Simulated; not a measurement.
# BaO (P6_3/mmc): further runs

The runs below take BaO through band structure, with LDA, PBEsol, r2SCAN.

Program: an electronic-structure code. These are calculated values, not measurements. Logs are shortened: lines on timing, memory, paths and dates and some standing lists are left out, and cuts for length are marked.

### Step 1. Starting point

It takes space group P6_3/mmc (No. 194, hexagonal). The conventional cell has a = 3.819 Å, b = 3.819 Å, c = 6.654 Å, α = 90.00°, β = 90.00°, γ = 120.00°. Ba (site symmetry -6m2) has 6 O at 2.76 Å as nearest neighbours. O (site symmetry -3m) is surrounded by 6 Ba at 2.76 Å.

The cell comes from a database or a generator and needn't be the stable form of this composition.

### Step 2. Band structure, LDA

input.yaml reads:

```yaml
crystal:
  lattice:
    - [3.8186334614, 0.0, 0.0]
    - [-1.9093167307, 3.3070335853, 0.0]
    - [0.0, 0.0, 6.65419919]
  atoms:
    - { symbol: Ba, position: [0.6666666667, 0.3333333333, 0.75] }
    - { symbol: Ba, position: [0.3333333333, 0.6666666667, 0.25] }
    - { symbol: O, position: [0.0, 0.0, 0.0] }
    - { symbol: O, position: [0.0, 0.0, 0.5] }
hamiltonian:
  xc: lda
  pseudopotentials: { kind: paw }
kpoints:
  mp_grid: { grid: [8, 8, 4] }
  band_path:
    path:
      - [[0.0, 0.0, 0.0], [0.5, 0.0, 0.0], [0.3333333333, 0.3333333333, 0.0], [0.0, 0.0, 0.0], [0.0, 0.0, 0.5], [0.5, 0.0, 0.5], [0.3333333333, 0.3333333333, 0.5], [0.0, 0.0, 0.5]]
      - [[0.5, 0.0, 0.5], [0.5, 0.0, 0.0]]
      - [[0.3333333333, 0.3333333333, 0.0], [0.3333333333, 0.3333333333, 0.5]]
    npoints: 14
scf:
  occupations: { method: fermi_dirac, width: 0.05 }
  n_extra_bands: 10
output:
  forces: true
  stress: true
  eigenvalues: true
  fatbands: true
```

Potentials or basis: built-in PAW.

On the command line:

```sh
> dft run input.yaml --threads 2 --pin off --max-ram 5632MiB --backend cpu --events-out ev --progress --plain --runs-dir out
```

Output:

```text
Warning: RAYON_NUM_THREADS=2 ignored (pool sized by the plan → 2); use --threads N
scf.n_extra_bands = 10 over 16 filled bands (N_el = 32.0): the run solves 26 bands
Engine: dft, x86_64-unknown-linux-gnu
Pseudopotentials: kind: paw
Pseudopotential: Ba, paw, valence charge 10, recommended cutoff 420 eV (normal), Ba.paw
Pseudopotential: O, paw, valence charge 6, recommended cutoff 420 eV (normal), O.paw
Functional definition: SPW92
  exchange = slater_x
  correlation = pw_c
Crystal: 4 atoms, lattice volume = 84.032 Å³
Basis set: ecut = 420 eV, 1631 PW (Γ)
Bands: 26, of which v1, the nominal top of the filled ones, is band 16 counted from 1 (15 counted from 0)
Symmetry: 24 space group operations
Space group: P63/mmc (ITA 194), of the structure as read, at distance tolerance 4.4e-5 Å
k-points: 30 of 256
Non-local potential: Ba, projectors of the file, l = 0: 3, l = 1: 2, l = 2: 2, l = 3: 2
Non-local potential: O, projectors of the file, l = 0: 2, l = 1: 2, l = 2: 1
PAW form: soft (Blöchl's): semilocal exchange-correlation on the pseudo side does not see the compensation charge
PAW frozen core: Ba, regenerated for the run's functional, and the local potential with it (the file was generated under x = pbe(κ = 0.804, μ = 0.2195149727645171), c = pbe(β = 0.06672455060314922))
PAW frozen core: O, regenerated for the run's functional, and the local potential with it (the file was generated under x = pbe(κ = 0.804, μ = 0.2195149727645171), c = pbe(β = 0.06672455060314922))
PAW one-centre angular grid: Ba, 194 points (default); XC on 64 Gauss nodes
PAW one-centre angular grid: O, 110 points (default); XC on 64 Gauss nodes
Initial density: superposition of atomic densities (neutral atoms: chi_scale 0, normalization atom), corrected by the library's trained network
Initial wavefunctions: pseudopotential atomic-orbital guess
Functional: x = slater, c = lda
SCF iter   1: F=—  HF=-12675.121846 eV  |F-HF|=—  |Δ(HF+E_count)|=         —  Δρ=1.28e-2  dr2=1.43e-1  ethr=1.77e-3  ⟨swp⟩=7.5  Hψ=4748  notcnv=0  defer=34
preconditioner: auto → Resta (q_TF=auto, 2.323 Å⁻¹)  ε∞=3.5  [insulator: Δε(μ)=2.150 eV  Ē_g=13.499 eV  σ=0.050 eV  W_gap=1.00  n_scr=22 (ndim 8)  ℏωp=21.4 eV  f_vac=0.000  D(μ)=0.00/eV (n_scr^D=0)  ε∞_Penn≈3.5]
SCF iter   2: F=—  HF=-12675.094380 eV  |F-HF|=—  |Δ(HF+E_count)|=   2.75e-2  Δρ=4.75e-3  dr2=2.28e-2  ethr=4.48e-4  ⟨swp⟩=2.0  Hψ=1169  notcnv=0  defer=123
SCF iter   3: F=—  HF=-12675.090342 eV  |F-HF|=—  |Δ(HF+E_count)|=   4.04e-3  Δρ=9.72e-4  dr2=3.98e-4  ethr=7.13e-5  ⟨swp⟩=2.0  Hψ=978  notcnv=0  defer=126
SCF iter   4: F=—  HF=-12675.090269 eV  |F-HF|=—  |Δ(HF+E_count)|=   7.32e-5  Δρ=4.58e-4  dr2=1.88e-4  ethr=1.24e-6  ⟨swp⟩=2.0  Hψ=1074  notcnv=0  defer=126
SCF iter   5: F=—  HF=-12675.090233 eV  |F-HF|=—  |Δ(HF+E_count)|=   3.55e-5  Δρ=3.47e-5  dr2=1.69e-6  ethr=5.89e-7  ⟨swp⟩=2.0  Hψ=834  notcnv=0  defer=126
SCF iter   6: F=—  HF=-12675.090231 eV  |F-HF|=—  |Δ(HF+E_count)|=   1.53e-6  Δρ=2.35e-5  dr2=4.53e-7  ethr=3.13e-10  ⟨swp⟩=12.1  Hψ=5321  notcnv=0
SCF iter   7: F=-12675.090231 eV  HF=-12675.090231 eV  |F-HF|=3.08e-8  |Δ(HF+E_count)|=   6.11e-8  Δρ=6.83e-6  dr2=3.72e-8  ethr=3.13e-10  ⟨swp⟩=3.1  Hψ=2511  notcnv=0
SCF 1 converged in 7 iterations: F = -12675.090231 eV  dr2 = 3.72e-8
NSCF: frozen V_eff on 129 k-points
SCF converged after 7 iterations
Free energy (F): -12675.090231 eV
Harris-Foulkes:  -12675.090231 eV  (|F-HF|=3.08e-8)
Internal energy: -12675.090231 eV  (E = F + TS)
E sigma→0 (E₀):  -12675.090231 eV
Fermi energy:    9.555339 eV
--- Per-component energies (eV) ---
  E_band       = -35.034108
  E_kinetic    = 685.521927
  E_local      = -1123.437555  (includes V_loc(G=0)·N_el)
  E_nonlocal   = 219.915097
  E_hartree    = 397.143109
  E_xc         = -481.677693
  E_vxc        = -461.954219  (∫ρ·V_xc dr)
  E_paw        = -10408.432111  (= ΣΔE_a)
  E_vpaw       = -149.364603  (= ΣTr[D̂ρ^β])
  E_aug_tail   = 0.004871  (compensation charges beyond the density's cutoff)
  E_ewald      = -1964.886748
  E_core_change = 0.758874  (= ΣΔE_core)
  E_smearing   = -0.000000  (= −TS)
  E_closure    = -0.000000  (closes the sum)
  Σ components = -12675.090231   (vs F -12675.090231, Δ=0.00e0)
--- Forces (eV/Å), atoms counted from 1 ---
  atom   1  Ba     0.00000000    -0.00000000     0.00000000
  atom   2  Ba    -0.00000000     0.00000000     0.00000000
  atom   3  O      0.00000000    -0.00000000    -0.00000000
  atom   4  O      0.00000000    -0.00000000     0.00000000
  max |Σ_I F_I| component: 5.78e-19 eV/Å
--- Stress (GPa, compression-positive) ---
       -6.022491      -0.000000       0.000000
        0.000000      -6.022491       0.000000
        0.000000       0.000000      -6.452939
  P = ⅓ Tr σ = -6.1660 GPa (-61.660 kbar)
--- Band table (eV; the first three rows and the last of 30) ---
  k-point 0: bands = ["-17.4629", "-17.2416", "-7.1576", "-6.3875", "-1.9461", "-1.9148", "-1.9148", "-1.8328", "-1.8328", "-1.8291", "6.2160", "7.3959", "7.3959", "7.4722", "7.4722", "8.3381", "11.2832", "12.0416", "12.4795", "13.5388", "13.5388", "14.6812", "14.6812", "15.4750", "15.4750", "17.1761"]
  k-point 1: bands = ["-17.4317", "-17.2753", "-7.0455", "-6.5007", "-1.9386", "-1.9026", "-1.9026", "-1.8549", "-1.8446", "-1.8446", "6.4493", "7.3925", "7.3925", "7.4466", "7.4466", "7.8912", "11.7518", "12.1295", "12.7379", "13.7803", "13.7803", "14.8894", "14.8894", "15.3074", "15.3074", "15.7089"]
  k-point 2: bands = ["-17.3548", "-17.3548", "-6.7737", "-6.7737", "-1.9058", "-1.9058", "-1.8734", "-1.8734", "-1.8734", "-1.8734", "7.0827", "7.0827", "7.4050", "7.4050", "7.4050", "7.4050", "12.2242", "12.2242", "13.7821", "13.7821", "14.3834", "14.3834", "14.3834", "14.3834", "16.0968", "16.0968"]
  k-point 29: bands = ["-17.1175", "-17.1175", "-6.8368", "-6.8368", "-3.1299", "-3.1299", "-2.3283", "-2.3283", "-2.0983", "-2.0983", "6.5593", "6.5593", "7.4884", "7.4884", "8.2208", "8.2208", "12.6366", "12.6366", "13.7583", "13.7583", "15.8489", "15.8489", "16.1218", "16.1218", "17.1208", "17.1208"]
```

Wall time 9.6 s (2 threads of Intel Xeon at 2.70GHz, shared host); peak memory 0.41 GiB.

Results:

- Free energy: -12675.0902 eV
- Pressure: -6.2 GPa
- Band gap on the k mesh: 2.40 eV, indirect (least direct gap 2.44 eV)
- Band gap along the path: 2.40 eV, indirect (least direct gap 2.44 eV)

Stress tensor (GPa, compression positive):
```
-6.02  0.00  0.00
 0.00 -6.02  0.00
 0.00  0.00 -6.45
```

Levels at the corners of the path, in eV from the valence-band top:
```csv
point,band 14,band 15,band 16,band 17,band 18,band 19
Γ,-0.87,-0.87,0.00,2.95,3.70,4.14
M,-0.63,-0.24,-0.04,2.40,4.73,4.90
K,-0.81,-0.81,-0.67,4.06,4.06,6.09
Γ,-0.87,-0.87,0.00,2.95,3.70,4.14
A,-0.93,-0.93,-0.93,3.89,3.89,5.44
L,-1.05,-0.81,-0.81,3.66,3.66,5.37
H,-0.82,-0.06,-0.06,4.53,4.53,5.30
A,-0.93,-0.93,-0.93,3.89,3.89,5.44
L,-1.05,-0.81,-0.81,3.66,3.66,5.37
M,-0.63,-0.24,-0.04,2.40,4.73,4.90
K,-0.81,-0.81,-0.67,4.06,4.06,6.09
H,-0.82,-0.06,-0.06,4.53,4.53,5.30
```

Caveat: the pressure holds a Pulay correction of +0.4 GPa for the finite cutoff; spin-orbit coupling is left out, which moves the levels of the heavy elements; the PAW data sets come from PBE, with cores solved anew for the run's functional, which leaves a small shift of forces and pressure.

### Step 3. Band structure, PBEsol

input.yaml: that of step 2 with these lines changed.

```diff
@@ -11,3 +11,3 @@
 hamiltonian:
-  xc: lda
+  xc: pbesol
   pseudopotentials: { kind: paw }
@@ -28,2 +28,6 @@
   eigenvalues: true
-  fatbands: true
+  fatbands: false
+  write_density: true
+  write_potential: true
+  elf: true
+  volumetric_format: npy
```

Potentials or basis: built-in PAW.

On the command line:

```sh
> dft run input.yaml --threads 2 --pin off --max-ram 5632MiB --backend cpu --events-out ev --progress --plain --runs-dir out
```

It took 8.8 s on 2 threads of Intel Xeon at 2.70GHz, shared host; peak memory 0.44 GiB.

It converged, with:

```
Free energy             : -12852.1105 eV
Pressure                : -3.8 GPa
Band gap on the k mesh  : 2.43 eV, indirect (least direct gap 2.48 eV)
Band gap along the path : 2.43 eV, indirect (least direct gap 2.48 eV)
```

Stress tensor (GPa, compression positive):
```
-3.66  0.00  0.00
 0.00 -3.66  0.00
 0.00  0.00 -3.95
```

Levels at the corners of the path, in eV from the valence-band top:
```csv
point,band 13,band 14,band 15,band 16,band 17,band 18,band 19,band 20
Γ,-0.95,-0.87,-0.87,0.00,3.02,3.76,4.15,5.20
M,-1.10,-0.64,-0.25,-0.05,2.43,4.72,4.95,7.05
K,-0.85,-0.81,-0.81,-0.67,4.10,4.10,6.06,6.43
Γ,-0.95,-0.87,-0.87,0.00,3.02,3.76,4.15,5.20
A,-0.94,-0.94,-0.94,-0.94,3.95,3.95,5.47,5.47
L,-1.06,-1.06,-0.82,-0.82,3.70,3.70,5.38,5.38
H,-0.83,-0.83,-0.07,-0.07,4.58,4.58,5.32,5.32
A,-0.94,-0.94,-0.94,-0.94,3.95,3.95,5.47,5.47
L,-1.06,-1.06,-0.82,-0.82,3.70,3.70,5.38,5.38
M,-1.10,-0.64,-0.25,-0.05,2.43,4.72,4.95,7.05
K,-0.85,-0.81,-0.81,-0.67,4.10,4.10,6.06,6.43
H,-0.83,-0.83,-0.07,-0.07,4.58,4.58,5.32,5.32
```

Caveat: the pressure holds a Pulay correction of +0.3 GPa for the finite cutoff; spin-orbit coupling is left out, which moves the levels of the heavy elements; the PAW data sets come from PBE, with cores solved anew for the run's functional, which leaves a small shift of forces and pressure. Expect the measured gap to be larger: semilocal functionals such as PBEsol lack the derivative discontinuity.

### Step 4. Band structure, r2SCAN

input.yaml: that of step 3 with these lines changed.

```diff
@@ -11,3 +11,3 @@
 hamiltonian:
-  xc: pbesol
+  xc: r2scan
   pseudopotentials: { kind: paw }
@@ -29,5 +29 @@
   fatbands: false
-  write_density: true
-  write_potential: true
-  elf: true
-  volumetric_format: npy
```

On the command line:

```sh
> dft run input.yaml --threads 2 --pin off --max-ram 5632MiB --backend cpu --events-out ev --progress --plain --runs-dir out
```

Run time: 14 s. Hardware: 2 threads of Intel Xeon at 2.70GHz, shared host; peak memory 0.6 GiB.

It converged, with:

- Free energy: -13071.8543 eV
- Pressure: -1.6 GPa
- Band gap on the k mesh: 2.88 eV, indirect (least direct gap 2.93 eV)
- Band gap along the path: 2.88 eV, indirect (least direct gap 2.93 eV)

Stress tensor (GPa, compression positive):
```
-1.63  0.00  0.00
 0.00 -1.63  0.00
 0.00  0.00 -1.48
```

Levels at the corners of the path, in eV from the valence-band top:
| point | band 13 | band 14 | band 15 | band 16 | band 17 | band 18 | band 19 | band 20 |
| --- | --- | --- | --- | --- | --- | --- | --- | --- |
| Γ | -0.95 | -0.88 | -0.88 | 0.00 | 3.73 | 4.15 | 4.66 | 5.71 |
| M | -1.09 | -0.63 | -0.26 | -0.05 | 2.88 | 5.25 | 5.41 | 7.56 |
| K | -0.85 | -0.78 | -0.78 | -0.67 | 4.55 | 4.55 | 6.61 | 6.99 |
| Γ | -0.95 | -0.88 | -0.88 | 0.00 | 3.73 | 4.15 | 4.66 | 5.71 |
| A | -0.94 | -0.94 | -0.94 | -0.94 | 4.41 | 4.41 | 6.11 | 6.11 |
| L | -1.03 | -1.03 | -0.83 | -0.83 | 4.13 | 4.13 | 5.90 | 5.90 |
| H | -0.82 | -0.82 | -0.07 | -0.07 | 5.03 | 5.03 | 5.82 | 5.82 |
| A | -0.94 | -0.94 | -0.94 | -0.94 | 4.41 | 4.41 | 6.11 | 6.11 |
| L | -1.03 | -1.03 | -0.83 | -0.83 | 4.13 | 4.13 | 5.90 | 5.90 |
| M | -1.09 | -0.63 | -0.26 | -0.05 | 2.88 | 5.25 | 5.41 | 7.56 |
| K | -0.85 | -0.78 | -0.78 | -0.67 | 4.55 | 4.55 | 6.61 | 6.99 |
| H | -0.82 | -0.82 | -0.07 | -0.07 | 5.03 | 5.03 | 5.82 | 5.82 |

Caveat: spin-orbit coupling is left out, which moves the levels of the heavy elements; the PAW data sets come from PBE, with cores solved anew for the run's functional, which leaves a small shift of forces and pressure. r2SCAN opens gaps a little over a GGA but as a rule still falls short of measured ones.

### Step 5. The runs side by side

| level | cutoff (eV) | gap on the mesh (eV) | pressure (GPa) |
| --- | --- | --- | --- |
| LDA | 420 | 2.40 | -6.2 |
| PBEsol | 420 | 2.43 | -3.8 |
| r2SCAN | 500 | 2.88 | -1.6 |

Alike in all rows: task band structure; potentials or basis built-in PAW; no spin polarisation; cell as given; k mesh 8 × 8 × 4; smearing fermi-dirac 0.05 eV.

On the cell as given the gap runs from 2.40 eV (LDA) to 2.88 eV (r2SCAN). The pressure there spans -6.2 GPa (LDA) to -1.6 GPa (r2SCAN); a positive pressure means that this level wants a larger cell, a negative one a smaller.

Caveats: spin-orbit coupling is left out, which moves the levels of the heavy elements; the PAW data sets come from PBE, with cores solved anew for the run's functional, which leaves a small shift of forces and pressure.

Total energies depend on the potentials used, so only differences within one code and one set of settings carry meaning.
